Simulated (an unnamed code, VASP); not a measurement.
## Si23AsO48 (As_Si): VASP beside the unnamed code

One calculation is typed for both programs; each brings its own data sets. How far apart do they land? Of the first pair: The structure shown is the start of the unnamed-code relaxation below; VASP solves that cell, so the two are compared at the walk's first step.

Main program and level: unnamed code; plane waves, with VASP 6.6.1 beside it; r2SCAN.

## Step 1: Starting point

The cell holds 72 atoms: 23 Si, 48 O and 1 As. Cell: a = 9.842 Å, b = 9.842 Å, c = 10.833 Å, α = 90.0°, β = 90.0°, γ = 120.0°. It derives from SiO2 (SiO2 (P3_121)). Nearest the centre at fractional (0.266, 0.266, 0.500): As72 at 0.05 Å, O31 at 1.57 Å, O29 at 1.58 Å, O24 at 1.61 Å, O33 at 1.66 Å, Si11 at 3.01 Å, Si13 at 3.07 Å, Si5 at 3.10 Å.

Coordinates:

```
Si O As
1.0
     9.84220    0.00000    0.00000
    -4.92110    8.52360    0.00000
     0.00000    0.00000   10.83307
Si O As
23 48 1
Direct
  0.26645 0.26832 0.99597
  0.99755 0.23500 0.32945
  0.23766 0.99869 0.16952
  0.99512 0.23019 0.83526
  0.23465 0.99507 0.66594
  0.26541 0.77039 0.00113
  0.99916 0.72939 0.33502
  0.23586 0.49585 0.16576
  0.26341 0.76077 0.49729
  0.99615 0.72933 0.83520
  0.23534 0.49627 0.66410
  0.76154 0.26676 0.99830
  0.49683 0.23238 0.32948
  0.73749 0.00557 0.16524
  0.76567 0.26223 0.49654
  0.49424 0.23167 0.83245
  0.73446 0.99960 0.66206
  0.76104 0.76431 0.00283
  0.49910 0.72910 0.33251
  0.73886 0.49888 0.16599
  0.76596 0.76768 0.49575
  0.50252 0.73722 0.83728
  0.73133 0.49833 0.67055
  0.13940 0.20943 0.38976
  0.29821 0.42993 0.05635
  0.07495 0.36297 0.22378
  0.20500 0.13764 0.11036
  0.36484 0.06684 0.27540
  0.42599 0.29721 0.44147
  0.13038 0.20383 0.88908
  0.29566 0.42436 0.55886
  0.07666 0.36789 0.72274
  0.20549 0.13300 0.61215
  0.36943 0.07663 0.77188
  0.43339 0.29745 0.93991
  0.13807 0.71102 0.39508
  0.28882 0.92413 0.05641
  0.07439 0.87087 0.22385
  0.20221 0.62941 0.10618
  0.36484 0.57640 0.27254
  0.43026 0.79898 0.43970
  0.13343 0.70688 0.89677
  0.29350 0.93296 0.55813
  0.07351 0.87059 0.72764
  0.21001 0.63602 0.60396
  0.36642 0.57028 0.77031
  0.42224 0.79130 0.94201
  0.63793 0.20587 0.39532
  0.79188 0.43147 0.05684
  0.57314 0.36133 0.22722
  0.70658 0.13937 0.10903
  0.86282 0.07485 0.27262
  0.92731 0.29704 0.43818
  0.63915 0.20904 0.89513
  0.78763 0.42502 0.55808
  0.57688 0.37056 0.72457
  0.70686 0.13560 0.60318
  0.86104 0.06842 0.77166
  0.93277 0.29600 0.93846
  0.63351 0.70549 0.38778
  0.79267 0.92536 0.06308
  0.56761 0.86606 0.22409
  0.70378 0.63000 0.11061
  0.86524 0.56984 0.27856
  0.92223 0.79036 0.44217
  0.63667 0.70417 0.88942
  0.79411 0.92323 0.55905
  0.56832 0.86046 0.72772
  0.70467 0.63227 0.61191
  0.86027 0.57140 0.77558
  0.93115 0.79812 0.93843
  0.26163 0.26491 0.50324
```

## Step 2: unnamed code: relaxation, r2SCAN

The unnamed code runs on its PAW soft_1 files.

The two programs are compared at the cell with which this relaxation starts, whose forces are those of its first step.

The input, input.yaml:

```yaml
crystal:
  lattice:
    - [4.92110207, 0.0, 0.0]
    - [-2.46055103, 4.2617994, 0.0]
    - [0.0, 0.0, 5.41653476]
  atoms:
    - { symbol: Si, position: [0.53102872, 0.53102872, 0.0] }
    - { symbol: Si, position: [0.0, 0.46897128, 0.66666667] }
    - { symbol: Si, position: [0.46897128, 0.0, 0.33333333] }
    - { symbol: O, position: [0.26903805, 0.413213, 0.78458424] }
    - { symbol: O, position: [0.586787, 0.85582505, 0.11791757] }
    - { symbol: O, position: [0.14417495, 0.73096195, 0.4512509] }
    - { symbol: O, position: [0.413213, 0.26903805, 0.21541576] }
    - { symbol: O, position: [0.73096195, 0.14417495, 0.5487491] }
    - { symbol: O, position: [0.85582505, 0.586787, 0.88208243] }
  supercell: [2, 2, 2]
  defects: [{ substitution: { at: 9, symbol: As } }]
basis:
  ecutwfc: 500
  xc_grid: 2
hamiltonian:
  xc: r2scan
  pseudopotentials: { kind: paw, paw: { folder: soft_1 } }
kpoints:
  mp_grid: { grid: [1, 1, 1], shift: [0.25, 0.25, 0.25] }
magnetization:
  spin_polarized: true
  initial_magnetization: 1
  spin_locking: { lock_magnetization: hard }
scf:
  occupations: { method: fixed }
  max_iter: 100
output:
  forces: true
  charged_corrections: { epsilon: [2.49, 2.49, 2.52], static_epsilon: [4.64, 4.64, 4.86] }
relax:
  f_tol: 0.02
  max_steps: 80
  random_displacement: { amplitude: 0.05, seed: 1321 }
checkpoint:
  write: "../q0_M1.relax.run"
  compress: false
  write_wavefunctions: true
  write_every: 100000
```

Launch:

```console
$ dft run input.yaml --threads 8 --pin off --max-ram 22609MiB --backend cpu --events-out ev --progress --plain --runs-dir out
```

Numbers of over 12 decimals in the logs are rounded to 6 here.

What it wrote:

```text
Warning: This run holds its total moment fixed (magnetization.spin_locking.lock_magnetization: hard) and mixes its density by anderson or broyden (scf.mixing.algorithm, typed or taken by auto). Slabs with a fixed moment have converged under broyden above another state at the same moment, at the default mixing steps and at smaller ones, and under scf.lower_state_search: standard, light or off a state that such a mixer [...]
Engine: dft, aarch64-unknown-linux-gnu
Pseudopotentials: kind: paw
Pseudopotential: Si, paw, valence charge 4, recommended cutoff 500 eV (meta_gga), soft_1/Si.paw
Pseudopotential: O, paw, valence charge 6, recommended cutoff 500 eV (meta_gga), soft_1/O.paw
Pseudopotential: As, paw, valence charge 15, recommended cutoff 500 eV (meta_gga), soft_1/As.paw
Functional definition: r2SCAN
  parameter k0 = 0.174
  parameter k1 = 0.065
  parameter a1 = 4.9479
  exchange = r2scan_x(k0 = k0, k1 = k1, a1 = a1)
  correlation = r2scan_c
Crystal: 72 atoms, lattice volume = 908.797 Å³
Basis set: ecut = 500 eV, 23025 PW (Γ), exchange–correlation on 144×144×160 points (8 copies of the dense FFT grid, shifted against one another)
Bands: 270, of which v1, the nominal top of the filled ones, is band 198 counted from 1 (197 counted from 0)
Symmetry: 1 space group operations
k-points: 1
Non-local potential: Si, projectors of the file, l = 0: 2, l = 1: 2, l = 2: 1
Non-local potential: O, projectors of the file, l = 0: 2, l = 1: 2, l = 2: 1
Non-local potential: As, projectors of the file, l = 0: 2, l = 1: 2, l = 2: 3, l = 3: 1
PAW form: soft (Blöchl's): semilocal exchange-correlation on the pseudo side does not see the compensation charge
PAW frozen core: Si, regenerated for the run's functional (the file was generated under x = pbe(κ = 0.804, μ = 0.219515), c = pbe(β = 0.066725))
PAW frozen core: O, regenerated for the run's functional (the file was generated under x = pbe(κ = 0.804, μ = 0.219515), c = pbe(β = 0.066725))
PAW frozen core: As, regenerated for the run's functional (the file was generated under x = pbe(κ = 0.804, μ = 0.219515), c = pbe(β = 0.066725))
PAW one-centre angular grid: Si, 302 points (default); XC on 160 Gauss nodes
PAW one-centre angular grid: O, 302 points (default); XC on 160 Gauss nodes
PAW one-centre angular grid: As, 590 points (default); XC on 160 Gauss nodes
Initial density: superposition of atomic densities (chi_scale 0.1, normalization cell, long waves kept (reshape's long-wave potential 0.27 eV rms))
Starting moments: Σ|m| = 1 μB on 72 of 72 sites
Initial wavefunctions: pseudopotential atomic-orbital guess
Functional: x = r2scan, c = r2scan; τ floored in thin density (d = 2e-4 eV/Å³)
SCF iter   1: F=—  HF=-46963.644455 eV  |F-HF|=—  |Δ(HF+E_count)|=         —  Δρ=6.52e-2 (↑6.50e-2 ↓6.52e-2)  dr2=1.40e2  dr2_τ=4.12e0  dr2_m=1.70e-1  M=1.000 μB ∫|m|=1.038 μB  β_m=1.20  ethr=3.10e-3  ⟨swp⟩=5.0  Hψ=1958  notcnv=0  defer=138
preconditioner: auto → Resta (q_TF=auto, 2.375 Å⁻¹)  ε∞=2.9  [insulator: Δε(μ)=1.562 eV  Ē_g=15.246 eV  n_scr=212 (ndim 8)  ℏωp=20.9 eV  f_vac=0.006  ε∞_Penn≈2.9]
spin=Collinear: Resta preconditioning applied to the charge; magnetization (m = ρ↑ − ρ↓) channel mixes plain (no charge-response kernel on spin).
SCF iter   2: F=—  HF=-46936.582245 eV  |F-HF|=—  |Δ(HF+E_count)|=    2.71e1  Δρ=3.27e-2 (↑3.27e-2 ↓3.27e-2)  dr2=3.71e1  dr2_τ=4.07e-1  dr2_m=3.90e-3  M=1.000 μB ∫|m|=1.110 μB  β_m=1.20  ethr=3.10e-3  ⟨swp⟩=3.0  Hψ=955  notcnv=0  defer=140  κ⁻¹=1.0e0(r=1)
SCF iter   3: F=—  HF=-46933.513406 eV  |F-HF|=—  |Δ(HF+E_count)|=    3.07e0  Δρ=1.63e-2 (↑1.62e-2 ↓1.63e-2)  dr2=4.78e0  dr2_τ=8.66e-2  dr2_m=3.50e-3  M=1.000 μB ∫|m|=1.129 μB  β_m=1.20  ethr=3.10e-3  ⟨swp⟩=3.0  Hψ=1049  notcnv=0  defer=137  κ⁻¹=5.2e-2(r=2)
SCF iter   4: F=—  HF=-46934.103030 eV  |F-HF|=—  |Δ(HF+E_count)|=   5.90e-1  Δρ=1.02e-2 (↑1.02e-2 ↓1.01e-2)  dr2=1.58e0  dr2_τ=3.71e-2  dr2_m=1.48e-3  M=1.000 μB ∫|m|=1.114 μB  β_m=1.20  ethr=1.21e-3  ⟨swp⟩=2.0  Hψ=488  notcnv=0  defer=140  κ⁻¹=7.2e-3(r=3)
SCF iter   5: F=—  HF=-46934.371753 eV  |F-HF|=—  |Δ(HF+E_count)|=   2.69e-1  Δρ=1.43e-3 (↑1.42e-3 ↓1.43e-3)  dr2=5.34e-2  dr2_τ=1.27e-3  dr2_m=3.54e-3  M=1.000 μB ∫|m|=1.080 μB  β_m=1.20  ethr=4.00e-4  ⟨swp⟩=4.0  Hψ=886  notcnv=0  defer=141  κ⁻¹=4.5e-4(r=4)
SCF iter   6: F=—  HF=-46934.401224 eV  |F-HF|=—  |Δ(HF+E_count)|=   2.95e-2  Δρ=9.09e-4 (↑9.09e-4 ↓8.72e-4)  dr2=1.74e-2  dr2_τ=4.87e-4  dr2_m=3.26e-4  M=1.000 μB ∫|m|=1.079 μB  β_m=1.20  ethr=1.35e-5  ⟨swp⟩=3.5  Hψ=805  notcnv=0  defer=141  κ⁻¹=2.2e-4(r=5)
[...]
k-point 0 ↓: bands = [... 194 lower, 2.0539, 2.0958, 2.1177, 6.0938, 9.6000, 9.7421, 10.2758, 10.4672, ... 68 higher]
--- Relaxed structure (10 steps of the walk, 10 accepted, 0 SCFs on fresh bases) ---
  F+E_penalty+E_count = -46940.61548293 eV   max|allowed force component| = 1.247e-2 eV/Å
  atoms:
    - { symbol: Si, position: [0.266413, 0.266496, -0.000354584] }
    - { symbol: Si, position: [-0.00126409, 0.242582, 0.317699] }
    - { symbol: Si, position: [0.235654, -0.000304002, 0.164744] }
    - { symbol: O, position: [0.159068, 0.240072, 0.347333] }
    - { symbol: O, position: [0.293271, 0.427328, 0.061823] }
    - { symbol: O, position: [0.055398, 0.375984, 0.211843] }
    - { symbol: O, position: [0.207750, 0.133169, 0.105021] }
    - { symbol: O, position: [0.363387, 0.070337, 0.275395] }
    - { symbol: O, position: [0.426562, 0.286908, 0.448495] }
    - { symbol: As, position: [0.240149, 0.240212, 0.499466] }
    - { symbol: Si, position: [-0.000389476, 0.235580, 0.834464] }
    - { symbol: Si, position: [0.242413, -0.0011056, 0.681431] }
    - { symbol: O, position: [0.133008, 0.207629, 0.894308] }
    - { symbol: O, position: [0.286816, 0.426586, 0.550546] }
    - { symbol: O, position: [0.070371, 0.363235, 0.723770] }
    - { symbol: O, position: [0.240095, 0.159263, 0.651622] }
    - { symbol: O, position: [0.375769, 0.055636, 0.787330] }
    - { symbol: O, position: [0.427258, 0.293490, 0.937381] }
    - { symbol: Si, position: [0.269167, 0.769666, -0.00339025] }
    - { symbol: Si, position: [-0.00136643, 0.735677, 0.332238] }
    - { symbol: Si, position: [0.230556, 0.502569, 0.164465] }
    - { symbol: O, position: [0.131571, 0.708594, 0.395023] }
    - { symbol: O, position: [0.298740, 0.932148, 0.056541] }
    - { symbol: O, position: [0.072966, 0.863078, 0.222178] }
    - { symbol: O, position: [0.212288, 0.642035, 0.105371] }
    - { symbol: O, position: [0.356218, 0.573226, 0.276428] }
    - { symbol: O, position: [0.425831, 0.799230, 0.440956] }
    - { symbol: Si, position: [0.263457, 0.768797, 0.501905] }
    - { symbol: Si, position: [-0.00281144, 0.730762, 0.835241] }
    - { symbol: Si, position: [0.231980, 0.497630, 0.663974] }
    - { symbol: O, position: [0.134036, 0.705419, 0.892112] }
    - { symbol: O, position: [0.288506, 0.930604, 0.562190] }
    - { symbol: O, position: [0.072991, 0.865782, 0.730791] }
    - { symbol: O, position: [0.207432, 0.636193, 0.608466] }
    - { symbol: O, position: [0.365293, 0.568209, 0.770049] }
    - { symbol: O, position: [0.428885, 0.792973, 0.936150] }
    - { symbol: Si, position: [0.769557, 0.269252, 0.00252275] }
    - { symbol: Si, position: [0.497670, 0.232015, 0.335157] }
    - { symbol: Si, position: [0.730491, -0.0027458, 0.163911] }
[...]
- { symbol: Si, position: [0.768874, 0.263627, 0.497346] }
    - { symbol: Si, position: [0.502444, 0.230744, 0.834702] }
    - { symbol: Si, position: [0.735598, -0.00130746, 0.666959] }
[...]
- { symbol: Si, position: [0.760487, 0.760589, -0.000415048] }
    - { symbol: Si, position: [0.494225, 0.734579, 0.334203] }
    - { symbol: Si, position: [0.730756, 0.499314, 0.169332] }
[...]
- { symbol: O, position: [0.861815, 0.572336, 0.276792] }
    - { symbol: O, position: [0.925694, 0.797632, 0.436820] }
    - { symbol: Si, position: [0.762748, 0.762872, 0.499554] }
    - { symbol: Si, position: [0.499209, 0.730799, 0.829811] }
    - { symbol: Si, position: [0.734480, 0.494377, 0.664961] }
    - { symbol: O, position: [0.631888, 0.700799, 0.889926] }
    - { symbol: O, position: [0.797513, 0.925795, 0.562311] }
    - { symbol: O, position: [0.572227, 0.861896, 0.722370] }
    - { symbol: O, position: [0.706284, 0.628087, 0.604116] }
    - { symbol: O, position: [0.864074, 0.569805, 0.773751] }
    - { symbol: O, position: [0.923601, 0.786921, 0.943558] }
```

Elapsed: 3.9 min, on 8 threads of Arm Neoverse V2, shared host; peak memory 3.8 GiB.

Reading the cycles: dr2 is the Hartree energy of the density residual (eV), the measure of convergence; HF is the Harris–Foulkes estimate of the energy, which meets the free energy F at convergence.

(Continued in part 2 of 2.)

[Lines on the potential files, build, host, timing and source positions are cut from VASP's logs without a mark.]

[Logs are printed without paths, hosts, clocks, repeated set-up lines and the standing remarks that a program may print on its own settings, such as how far it seeks lower states.]

[Hosts, paths, dates, database ids (printed as entryN), source tags and the programs' standing remarks are cut or masked in the printed files.]

[VASP runs that did not converge can be left out without a line of their own.]
